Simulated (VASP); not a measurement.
Here is a VASP 6.6.1 calculation.

Contents of INCAR:

```
SYSTEM = HgS
ALGO = Normal
EDIFF = 1E-7
ENCUT = 520
GGA = PE
ISIF = 2
ISMEAR = 0
LASPH = .TRUE.
LCHARG = .FALSE.
LREAL = .FALSE.
LWAVE = .FALSE.
NBANDS = 16
NELM = 100
PREC = Accurate
SIGMA = 0.017
```

KPOINTS

```
k-points
0
G
  8 8 8
  0 0 0
```

The input POSCAR:

```
HgS
1.0
    0.0000000000      2.9258500000      2.9258500000
    2.9258500000      0.0000000000      2.9258500000
    2.9258500000      2.9258500000      0.0000000000
Hg S
1 1
Direct
    0.0000000000      0.0000000000      0.0000000000
    0.7500000000      0.7500000000      0.7500000000
```

Potentials or basis: VASP PAW PBE potentials, release 64 (Hg, S).

Run with:

```console
$ cat potpaw_PBE.64/Hg/POTCAR potpaw_PBE.64/S/POTCAR > POTCAR
$ mpirun -np 1 vasp_std > vasp.out
```

**Question.** What does it give for the pressure?

**Answer.** 4.6 GPa.

**Question.** Estimate the band gap on the k mesh.

**Answer.** None (metal or under the smearing width).

The run has no spin-orbit coupling, so splittings on Hg are missing.

Run time: the PBE single point behind this (2 atoms in its input) needed 12 s on one MPI rank of AMD EPYC 9R45 (Zen 5). The host was shared with other jobs, which can slow a run.
